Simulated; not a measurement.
**Na₃N (Pm-3m): the band gap by level of theory**

All numbers come from a PAW code. Spin-unpolarised calculation; the starting structure is a published one, and the numbers are computed.

Na₃N (from a published structure), relaxed with r2SCAN. Space group Pm-3m (No. 221), cubic; conventional cell a = 4.709 Å, 26.10 Å³ an atom. Around Na lie 2 N at 2.35 Å; around N lie 6 Na at 2.35 Å.

```cif
data_structure
_symmetry_space_group_name_H-M 'P 1'
_symmetry_Int_Tables_number 1
_cell_length_a 4.7087
_cell_length_b 4.7087
_cell_length_c 4.7087
_cell_angle_alpha 90.000
_cell_angle_beta 90.000
_cell_angle_gamma 90.000
_cell_volume 104.40
loop_
_atom_site_label
_atom_site_type_symbol
_atom_site_fract_x
_atom_site_fract_y
_atom_site_fract_z
_atom_site_occupancy
Na1 Na 0.50000 0.00000 0.00000 1
Na2 Na 0.00000 0.50000 0.00000 1
Na3 Na 0.00000 0.00000 0.50000 1
N1 N 0.00000 0.00000 0.00000 1
```

Gaps on the r2SCAN cell, each the least over its mesh and the special points:
```csv
level,k mesh,gap (eV),kind,edges,least direct gap (eV)
LDA,6×6×6,none (overlap 0.13),–,–,–
PBE,6×6×6,none (overlap 0.13),–,–,–
r2SCAN,6×6×6,none (overlap 0.13),–,–,–
```
All runs use a smearing of 0.02 eV.
Wave cutoffs: 420 eV, 500 eV (r2SCAN).

r2SCAN gives no gap: the lowest nominally empty band dips 0.13 eV below the top of the last filled one (its bottom at Γ, the top at M), so the cell is a metal or semimetal at this level.

No level opens a gap, but no hybrid is among them, and semilocal functionals can close a real gap.

Wall times with 4 atoms in the input: LDA single point, 1.2 s; PBE band structure, 2.5 s; PBE relaxation, 3.1 s; r2SCAN single point, 3.3 s; r2SCAN relaxation, 10 s. They ran on 2 threads of Arm Neoverse V2. Launch command: `dft run input.yaml --threads 2 --pin off --max-ram 2211MiB --backend cpu --events-out ev --progress --plain --runs-dir out`. The times give a sense of scale, and aren't a controlled comparison. The hosts were shared, so the times are rough. The program was a development build.
